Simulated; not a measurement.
**BaMgH4 in 8 trial structures**

BaMgH4 was placed in 8 structures, taken from a database of computed structures, borrowed from other compounds or built from prototypes, and relaxed with PBEsol and then r2SCAN+rVV10 in a PAW code, symmetry kept. Energies are static, from a final single point; gaps are the least over its mesh and special points. Computed values for non-magnetic cells; some structures come from databases, others from prototypes and may be hypothetical.

```tsv
start	ends in	volume (Å³/atom)	energy, r2SCAN+rVV10 (meV/atom)	gap, r2SCAN+rVV10 (eV)	shaken (PBEsol)
AlSbO4 type (No. 65)	Cmmm	16.48	221	1.25	falls 135 meV
BaSrI4 type (No. 166)	R-3m	13.07	172	1.51	falls 81 meV
NaHoF4 type (No. 123)	P4/mmm	13.82	269	metal	falls 140 meV
InPS4 type (No. 82)	I-4	14.00	118	3.32	returns (12 atoms)
BPS4 type (No. 23)	I-42m	17.13	136	3.47	falls 72 meV
RbAlF4 type (No. 123)	P4/mmm	13.18	166	1.18	falls 119 meV
database cell Cmcm (12 atoms)	Cmcm	13.29	0	2.73	returns (12 atoms)
WOF4 type (No. 79)	I4	18.02	446	0.96	falls 328 meV
```
Energies count from the lowest cell; the last column tells what a randomly displaced small cell does when relaxed without symmetry, which tests only the distortions that fit it.

Of the symmetric cells the lowest is the one started from database cell Cmcm (12 atoms), which ends in Cmcm (No. 63), 118 meV an atom below the next (InPS4 type (No. 82)). Other structures, not tried here, could lie lower.

The falls are PBEsol's, in meV an atom on the shaken cell's own mesh; a cell that falls isn't a minimum, and its place in the table may change once it distorts.

The cells in order of energy (the first three):
- database cell Cmcm (12 atoms): Cmcm, 13.29 Å³ an atom. Ba has 13 H at 2.64–3.12 Å; Mg has 6 H at 1.87–2.08 Å; H has 1 Mg at 1.87 Å and 3 Ba at 2.64–2.73 Å; H has 2 Mg at 2.08 Å and 3 Ba at 2.92–2.99 Å; H has 2 Mg at 1.93 Å and 4 Ba at 3.12 Å.
- InPS4 type (No. 82): I-4, 14.00 Å³ an atom. Around Ba lie 12 H at 2.75–2.92 Å; around Mg lie 4 H at 1.84 Å; around H lie 1 Mg at 1.84 Å and 3 Ba at 2.75–2.92 Å.
- BPS4 type (No. 23): I-42m, 17.13 Å³ an atom. Ba has 8 H at 2.66–2.75 Å; Mg has 4 H at 1.83 Å; H has 1 Mg at 1.83 Å and 2 Ba at 2.66–2.75 Å.

The lowest symmetric cell:
```xyz
12
Lattice="2.0749 -6.7918 0.0000 2.0749 6.7918 0.0000 0.0000 0.0000 5.6589" Properties=species:S:1:pos:R:3 pbc="T T T"
Ba    2.0749   -1.8507    4.2442
Ba    2.0749    1.8507    1.4147
Mg    2.0749   -5.4752    4.2442
Mg    2.0749    5.4752    1.4147
H     2.0749   -4.2106    5.6183
H     2.0749    4.2106    0.0406
H     2.0749   -4.2106    2.8700
H     2.0749    4.2106    2.7888
H     2.0749    1.1381    4.2442
H     2.0749   -1.1381    1.4147
H     0.0000    0.0000    0.0000
H     0.0000    0.0000    2.8294
```

Spin-orbit coupling is left out.

Wall-clock times with 6 to 12 atoms in the input: r2SCAN+rVV10 single point (8 runs), 7.1 to 27 s each on 2 threads, plus one NVIDIA H100 GPU for one of the runs; r2SCAN+rVV10 relaxation (8 runs), 22 to 56 s each on 2 threads, plus one NVIDIA H100 GPU for one of the runs; PBEsol relaxation (16 runs), 7.7 s to 5.8 min each on 2 threads, plus one NVIDIA H100 GPU for 9 of the runs. They ran on 2 threads of AMD EPYC 7R13 (Zen 3), plus one NVIDIA H100 GPU for 11 of the runs. This isn't a like-for-like benchmark. The hosts were shared, and the program was a development build.
